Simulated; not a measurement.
# KHgAs: computed properties

Theory: DFT r2SCAN, scalar-relativistic, plane waves, PAW.

Cutoff 500 eV; k points 9×9×4 on the computed 6-atom cell (Γ-centred); Gaussian smearing, width 0.10 eV; no spin polarisation.

The structure is relaxed at this level of theory with its symmetry kept. Whether it is the stable form of this composition wasn't checked.

```
K Hg As
1.0
     4.55800    0.00000    0.00000
    -2.27900    3.94734    0.00000
     0.00000    0.00000    9.94887
K Hg As
2 2 2
Direct
  0.00000 0.00000 0.00000
  0.00000 0.00000 0.50000
  0.33333 0.66667 0.75000
  0.66667 0.33333 0.25000
  0.33333 0.66667 0.25000
  0.66667 0.33333 0.75000
```

| Quantity | Value |
| --- | --- |
| Space group | P6_3/mmc (No. 194) |
| Volume per atom | 29.83 Å³ |
| Formation energy from the elements' standard states (Br, Hg as crystals; uncorrected) | -0.459 eV/atom |
| Generalised Kohn–Sham band gap | zero, with almost no states at the Fermi level |
| Density of states at the Fermi level | 0.00 states/eV per cell (so small that it hangs on the mesh: a semimetal, or crossings between mesh points) |
| Löwdin character within 0.5 eV of the Fermi level | As 4p 78 %, Hg 5d 8 %, unprojected 9 % |
| Bulk modulus | 24.0 GPa |
| Its pressure derivative | 3.7 |
| Bader charges (e) | K (2 in the cell) 0.80, Hg (2 in the cell) -0.11, As (2 in the cell) -0.68 |

Spin-orbit coupling is left out, which matters for the bands of heavy elements.

Cost: 6 runs of about 32 core-minutes in all, on Arm Neoverse N1 (shared hosts).